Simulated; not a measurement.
ScCu (Pm-3m): from strained cells to moduli

```
Sc Cu
1.0
     3.23704    0.00000    0.00000
     0.00000    3.23704    0.00000
     0.00000    0.00000    3.23704
Sc Cu
1 1
Direct
  0.50000 0.50000 0.50000
  0.00000 0.00000 0.00000
```

Conventional cell: a = 3.237 Å, b = 3.237 Å, c = 3.237 Å, α = 90.00°, β = 90.00°, γ = 90.00°. Sc (atom 1) has 8 Cu at 2.80 Å as nearest neighbours. Cu (atom 2) has 8 Sc at 2.80 Å as nearest neighbours.

Computed, not measured; unless marked otherwise by r²SCAN, all-electron LAPW, scalar-relativistic. k mesh 14×14×14, strains of ±0.008, Fermi-Dirac smearing of 0.050 eV, basis error target 1 meV/atom. The cell was relaxed by PAW under this functional.

The cell is cubic and carries a residual pressure of -0.02 GPa at this level. Each strain component that symmetry leaves independent is applied at ±0.008 and ±0.016, the ions relax wherever a strain frees them, and the stress (tension positive, GPa) is read. Shears are engineering strains, γ = 2ε.

| strain | size | σxx | σyy | σzz | σyz | σxz | σxy |
| --- | --- | --- | --- | --- | --- | --- | --- |
| xx | -0.016 | -2.1918 | -1.2677 | -1.2677 | 0.0000 | 0.0000 | 0.0000 |
| xx | -0.008 | -1.0637 | -0.6150 | -0.6150 | 0.0000 | 0.0000 | 0.0000 |
| xx | +0.008 | 1.0675 | 0.6210 | 0.6210 | 0.0000 | 0.0000 | 0.0000 |
| xx | +0.016 | 2.0964 | 1.1927 | 1.1927 | 0.0000 | 0.0000 | 0.0000 |
| yz | -0.016 | -0.0092 | 0.0062 | 0.0062 | -0.7741 | 0.0000 | 0.0000 |
| yz | -0.008 | 0.0103 | 0.0145 | 0.0145 | -0.3800 | 0.0000 | 0.0000 |
| yz | +0.008 | 0.0103 | 0.0145 | 0.0145 | 0.3800 | 0.0000 | 0.0000 |
| yz | +0.016 | -0.0092 | 0.0062 | 0.0062 | 0.7741 | 0.0000 | 0.0000 |

The slope is [8(σ(+δ) − σ(−δ)) − (σ(+2δ) − σ(−2δ))]/(12δ), and the program imposes the crystal's symmetry on the matrix.

Question: What are the independent elastic constants?

Answer: C11 = 132.9, C12 = 77.4, C44 = 47.2 GPa.

Question: Do they meet the Born conditions?

Answer: C11 − C12 = 55.5, C11 + 2C12 = 287.7 and C44 = 47.2 GPa must all be positive, so the crystal is elastically stable; that says nothing yet of its phonons.

Question: What moduli does a random aggregate of grains have?

Answer: B = (C11 + 2C12)/3 = 95.9 GPa. G_V = (C11 − C12 + 3C44)/5 = 39.4 and G_R = 5(C11 − C12)C44/(4C44 + 3(C11 − C12)) = 36.9, so G_H = 38.2 GPa. Then E = 9BG/(3B + G) = 101.1 GPa, ν = (3B − 2G)/(6B + 2G) = 0.324 and B/G = 2.51, on the ductile side of Pugh's 1.75 (a rule of thumb).

Question: With the density of 5.312 g/cm³, how fast does sound travel, and what Debye temperature follows?

Answer: 

```csv
direction,slow (m/s),middle (m/s),fast (m/s)
[100],2981,2981,5002
[110],2287,2981,5356
[111],2539,2539,5468
```

The mean of v⁻³ over directions and branches gives v_m = 2990 m/s and θ_D = (ħ/k_B) v_m (6π²n)^(1/3) = 346 K, n being atoms per volume. Young's modulus spans 76 to 122 GPa over directions, and the universal anisotropy index is 0.35.

Question: How far do the constants move if PAW replaces LAPW in the same cell?

Answer: 

| constant | LAPW (GPa) | PAW (GPa) | difference |
| --- | --- | --- | --- |
| C11 | 132.9 | 132.7 | -0.2 |
| C12 | 77.4 | 77.2 | -0.2 |
| C44 | 47.2 | 47.1 | -0.1 |

Limits of these numbers: responses of metals move with mesh and smearing; the frozen-core PAW files of the compared runs were fitted under PBE, their cores solved anew for this functional.

Cost: of two timed runs behind this (r2SCAN elastic-constant; inputs of 2 atoms), the shorter took 4 min of wall time and the longer 9.9 min, on one thread of Arm Neoverse V2. Launch command: `dft run input.yaml --threads 1 --pin off --max-ram 2560MiB --backend cpu --events-out ev --progress --plain --runs-dir out`. The hosts were shared, and the program was a development build.
